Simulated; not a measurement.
Ca2Bi: do energies and stresses tell the same story?

Level of theory: DFT PBEsol, scalar-relativistic, plane waves, PAW.

Cutoff 420 eV; k points 10×10×10 on the computed 6-atom cell (Γ-centred); Gaussian smearing, width 0.10 eV; no spin polarisation.

Relaxed cell: I4/mmm, a = 4.783 Å, b = 4.783 Å, c = 16.821 Å, α = 90.00°, β = 90.00°, γ = 90.00°, 6 atoms in the primitive cell. Whether it is the stable form of this composition wasn't checked.

Energies at zero smearing and pressures from the stress tensor, at volumes with shape and atoms relaxed:
```csv
V (Å³/atom),E − E(first) (meV/atom),P (GPa)
28.220,0.00,5.43
29.182,-27.50,3.76
30.144,-45.74,2.32
31.106,-55.96,1.08
32.068,-59.20,0.00
33.030,-56.40,-0.93
33.992,-48.37,-1.74
35.275,-30.78,-2.64
```

Check P = −dE/dV between neighbouring volumes, and get the bulk modulus from the pressures alone.

With 1 eV/Å³ = 160.2 GPa:
| middle V (Å³/atom) | −ΔE/ΔV (GPa) | mean P (GPa) |
| --- | --- | --- |
| 28.701 | 4.580 | 4.597 |
| 29.663 | 3.038 | 3.041 |
| 30.625 | 1.701 | 1.698 |
| 31.587 | 0.540 | 0.536 |
| 32.549 | -0.467 | -0.469 |
| 33.511 | -1.336 | -1.336 |
| 34.634 | -2.197 | -2.189 |

The two differ by 0.02 GPa at most. The mean of two end pressures misses the average over a step by about ΔV² P″/12, up to 0.02 GPa here; with that taken off 0.02 GPa remains. Around V = 32.068 Å³/atom, the two neighbours give B = −V ΔP/ΔV = 32.068 × 2.01 / 1.924 = 33.5 GPa, against B0 = 33.3 GPa from the Birch–Murnaghan fit of the energies.

Spin–orbit coupling is left out, which can shift energies with elements as heavy as these.

Wall time of the runs with 6 atoms in the input, where recorded: PBEsol cell relaxation, 2.1 min on one thread of Intel Xeon 6975P-C (Granite Rapids); PBEsol fixed-volume relaxation (4 runs), 3.4 to 3.5 min each on one thread of Arm Neoverse V1; PBEsol single point, 4.6 min on one thread of Arm Neoverse V1. Each time covers all that its run computed. The hosts were shared with other jobs. The program was a development build.
